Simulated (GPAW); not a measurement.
Crystal: SbAs.

```
CELL_PARAMETERS angstrom
2.03271 1.17359 3.71659
-2.03271 1.17359 3.71659
0.00000 -2.34718 3.71659
ATOMIC_POSITIONS crystal
Sb 0.77090 0.77090 0.77090
As 0.22910 0.22910 0.22910
```

The cell is a database's computed one.

```yaml
Program: GPAW 26.7.0
Task: relaxation of cell and atoms
Functional: PW91
Dispersion: D3(BJ)
Potentials_or_basis: PAW data sets generated in the run's folder for this functional
Cutoff: 600 eV
Basis: pw
k_mesh: 6 × 6 × 6
Occupations: fermi-dirac, width 0.05 eV
Spin: no spin polarisation
```

At the start: pressure -0.9 GPa; volume 26.60 Å³/atom.

Question: Where does the relaxation end?

Answer: Over 8 steps the energy falls by 6.1 meV/atom and the volume is 25.66 Å³/atom (-3.5 %); space group R3m (No. 160, to 0.05 Å).

The path:
```csv
step,energy change (eV),largest force (eV/Å),pressure (GPa),volume (Å³)
1,0.0000,0.0925,-0.91,53.20
2,-0.0014,0.0965,-0.77,53.03
3,-0.0083,0.1058,0.58,51.36
4,-0.0091,0.0811,0.51,51.34
5,-0.0115,0.0468,0.02,51.30
6,-0.0116,0.0508,-0.02,51.30
7,-0.0121,0.0373,-0.08,51.31
8,-0.0122,0.0152,-0.05,51.32
```

Final structure:
```xyz
2
Lattice="2.0338 1.1742 3.5816 -2.0338 1.1742 3.5816 0.0000 -2.3484 3.5816" Properties=species:S:1:pos:R:3 pbc="T T T"
Sb    0.0000    0.0000    8.2533
As    0.0000    0.0000    2.4914
```

Caveat: the real-space grid changes only in steps as the cell moves; pairwise dispersion overbinds metals, which lowers pressure and volume.

Time and hardware: the PW91+D3(BJ) cell relaxation behind this (2 atoms in its input) took 2.2 min of wall time on one thread of Arm Neoverse V1. The host was shared, so the time is rough.
